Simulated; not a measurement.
**Debugging a calculation of InGaP₂**

Someone meant to compute InGaP₂ with r2SCAN, plane waves and PAW and wrote this input.

```yaml
crystal:
  lattice:
    - [2.0273717651, 1.1705036343, 6.6343427726]
    - [-2.0273717651, 1.1705036343, 6.6343427726]
    - [0.0, -2.3410072687, 6.6343427726]
  atoms:
    - { symbol: In, position: [0.500247, 0.500247, 0.500247] }
    - { symbol: Ga, position: [0.000219, 0.000219, 0.000219] }
    - { symbol: P, position: [0.119575, 0.119575, 0.119575] }
    - { symbol: P, position: [0.629958, 0.629958, 0.629958] }
basis:
  ecutwfc: 500
kpoints:
  mp_grid: { grid: [12, 12, 12] }
hamiltonian:
  xc: r2scan
scf:
  occupations: { method: gaussian, width: 0.02 }
  max_iter: 2
  convergence: { accept_max_iter: true }
  initial_density: { chi_scale: 0, normalization: atom }
output:
  forces: true
  stress: true
  eigenvalues: true
```

Command:

```bash
dft run input.yaml --threads 1 --pin off --max-ram 2560MiB --backend cpu --events-out ev --progress --plain --runs-dir out
```

Output, shortened (HF is the Harris–Foulkes energy, dr2 the density residual in eV):

```text
Warning: output.stress: scf.convergence.accept_max_iter lets an SCF close with its threshold on dr2 unmet. What such a close leaves in the stress no threshold then bounds, and a free energy that looks settled does not show it. To mend it, remove scf.convergence.accept_max_iter
basis.fft_grid_basis auto: the FFT boxes are laid along the combinations [[1, 0, -1], [0, 1, -1], [0, 0, 1]] of the cell's own vectors, 4.055, 4.055 and 7.035 Å long. The dense box has 30×30×54 points. Along the cell's own vectors, as sized, it would have 54×54×54, 3.24 times as many. Of the 6 symmetry operations that the crystal satisfies within crystal.symmetry.tolerance (time reversal apart …
Pseudopotential: In, paw, valence charge 13, recommended cutoff 500 eV (meta_gga)
Pseudopotential: Ga, paw, valence charge 13, recommended cutoff 500 eV (meta_gga)
Pseudopotential: P, paw, valence charge 5, recommended cutoff 500 eV (meta_gga)
Crystal: 4 atoms, lattice volume = 94.462 Å³
Basis set: ecut = 500 eV, 2437 PW (Γ), FFT grids on a1−a3, a2−a3, a3, exchange–correlation on 120×120×216 points (64 copies of the dense FFT grid, shifted against one another)
Bands: 22, of which v1, the nominal top of the filled ones, is band 18 counted from 1 (17 counted from 0)
Symmetry: 6 space group operations
Space group: R3m (ITA 160), of the structure as read, at distance tolerance 4.6e-5 Å
k-points: 189 of 1728 (time reversal used)
PAW frozen core: In, regenerated for the run's functional (the file was generated under x = pbe(κ = 0.804, μ = 0.2195), c = pbe(β = 0.0667))
PAW frozen core: Ga, regenerated for the run's functional (the file was generated under x = pbe(κ = 0.804, μ = 0.2195), c = pbe(β = 0.0667))
PAW frozen core: P, regenerated for the run's functional (the file was generated under x = pbe(κ = 0.804, μ = 0.2195), c = pbe(β = 0.0667))
Initial density: superposition of atomic densities
SCF iter   1: HF=-10922.329878 eV  Δρ=4.12e-2  dr2=2.13e0  dr2_τ=3.26e-2
SCF iter   2: F=-10921.961910 eV  HF=-10922.014371 eV  Δρ=2.34e-2  dr2=4.74e-1  dr2_τ=3.59e-3
stopped at the declared iteration budget: scf.max_iter = 2 spent with dr2 = 4.7e-1 eV against the standard gate 1.0e-7 eV (scf.convergence.accept_max_iter; the run is reported unconverged — every observable carries the unconverged density's error)
SCF 1 stopped at its iteration budget after 2 iterations (unconverged): F = -10921.961910 eV  dr2 = 4.74e-1
SCF stopped at the declared iteration budget after 2 iterations (unconverged)
the last check of whether an eigenvalue changes by more than its tolerance under the output density was not made (not_closed_by_the_thresholds)
Free energy (F): -10921.961910 eV
E sigma→0 (E₀):  -10921.961910 eV
Fermi energy:    6.662907 eV
--- Forces (eV/Å), atoms counted from 1 ---
  atom   1  In     0.00000000    -0.00000000     0.04798103
  atom   2  Ga     0.00000000    -0.00000000     0.03972776
  atom   3  P      0.00000000     0.00000000    -0.09676035
  atom   4  P     -0.00000000    -0.00000000     0.01262436
--- Stress (GPa, compression-positive) ---
       -1.471883       0.000000       0.000000
        0.000000      -1.471883       0.000000
        0.000000       0.000000      -1.488169
  P = ⅓ Tr σ = -1.4773 GPa (-14.773 kbar)
```

Task: Why did this happen?

Result: The fault is an unconverged density accepted at the iteration limit. The numbers come from a density that isn't self-consistent. The cure is a higher limit and no acceptance.

Mended input, as a difference (which also takes the starting density of the reference run):

```diff
 scf:
-  max_iter: 2
-  convergence: { accept_max_iter: true }
-  initial_density: { chi_scale: 0, normalization: atom }
```

Result of the mended run: a pressure of -1.94 GPa, a largest force of 0.049 eV/Å, a gap on the mesh of 0.95 eV.

The mended run took 91 s on 1 thread of Oxide Virtual Turin-like Processor (Zen 5) (shared host), peak memory 0.84 GiB.